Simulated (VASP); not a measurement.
The system is HgS.

```xyz
2
Lattice="0.0000 2.9259 2.9259 2.9259 0.0000 2.9259 2.9259 2.9259 0.0000" Properties=species:S:1:pos:R:3 pbc="T T T"
Hg    0.0000    0.0000    0.0000
S     4.3888    4.3888    4.3888
```

Measurements of this composition are mostly on another form, of space group No. 152.

* Program: VASP 6.6.1
* Task: relaxation of cell and atoms
* Functional: PBE
* Potentials or basis: VASP PAW PBE potentials, release 64 (Hg, S)
* Cutoff: 600 eV
* k mesh: 8 × 8 × 8
* Occupations: fermi-dirac, width 0.05 eV
* Spin: no spin polarisation

At the start: pressure 4.7 GPa; volume 25.05 Å³/atom.

Question: Where does the relaxation end?

Answer: Over 3 steps the energy falls by 26.5 meV/atom and the volume is 27.00 Å³/atom (+7.8 %); space group F-43m (No. 216, to 0.05 Å).

The path:
```tsv
step	energy change (eV)	largest force (eV/Å)	pressure (GPa)	volume (Å³)
1	0.0000	0.0000	4.74	50.09
2	-0.0457	0.0000	-1.38	55.67
3	-0.0529	0.0000	0.04	54.00
```

Final structure:
```yaml
crystal:
  lattice:
    - [0.00000, 2.99991, 2.99991]
    - [2.99991, 0.00000, 2.99991]
    - [2.99991, 2.99991, 0.00000]
  atoms:
    - { symbol: Hg, position: [0.00000, 0.00000, 0.00000] }
    - { symbol: S, position: [0.75000, 0.75000, 0.75000] }
```

Run time: the PBE cell relaxation behind this (2 atoms in its input) needed 53 s (wall time) on one MPI rank of Intel Xeon Platinum 8259CL (Skylake/Cascade Lake). Launch command: `mpirun -np 1 vasp_std > vasp.out`. The host was shared with other jobs, which can slow a run.
